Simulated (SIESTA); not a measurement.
The system is Ru.

```
CELL_PARAMETERS angstrom
2.70580 0.00000 0.00000
-1.35290 2.34329 0.00000
0.00000 0.00000 4.28190
ATOMIC_POSITIONS crystal
Ru 0.66667 0.33333 0.75000
Ru 0.33333 0.66667 0.25000
```

Base run:

```yaml
Program: SIESTA 5.4.2
Functional: PW86PBE
Potentials_or_basis: PseudoDojo 0.4 standard (PBE files)
Basis: DZP (energy shift 0.002 Ry)
Grid_cutoff: 800 Ry
Energy_shift: 0.002 Ry
k_mesh: 11 × 11 × 6
Occupations: fermi-dirac, width 0.05 eV
Spin: no spin polarisation
```

Its results: band gap on the k mesh none (metal or under the smearing width); pressure 17.6 GPa.

Problem. After a change of settings the same cell gave: band gap on the k mesh none (metal or under the smearing width); pressure 29.7 GPa. Which change was it?
A. functional from PW86PBE to RPBE
B. functional from PW86PBE to vdW-DF2
C. functional from PW86PBE to BLYP
D. functional from PW86PBE to PBE; potentials or basis from PseudoDojo 0.4 standard (PBE files) to SPMS 1.0 NC or PseudoDojo by element (PBE files)

Solution. B.

Caveats: semicore shells carry a single zeta, which can move pressures by several GPa and volumes by a few percent; the potentials were made for another functional, which shifts forces and pressure; the basis of atomic orbitals isn't converged, which shifts pressures, moduli and gaps; so large a pressure means that the cell lies far from this level's equilibrium, or that cutoff or potentials fall short (some runs); the pressure on the cell as given is tens of GPa (some runs).

Not every run made on this cell is shown here.

Time and hardware: 11 timed runs behind this (inputs of 2 atoms) took 16 to 96 s of wall time each (median 77 s), on one thread of Arm Neoverse V1 or Arm Neoverse V2. For example: PBE band structure (4 runs), 16 to 87 s each; RPBE band structure, 77 s; BLYP band structure, 77 s; PW86PBE band structure, 87 s; vdW-DF2 band structure, 96 s. This isn't a like-for-like benchmark. The hosts were shared, so the times are rough.
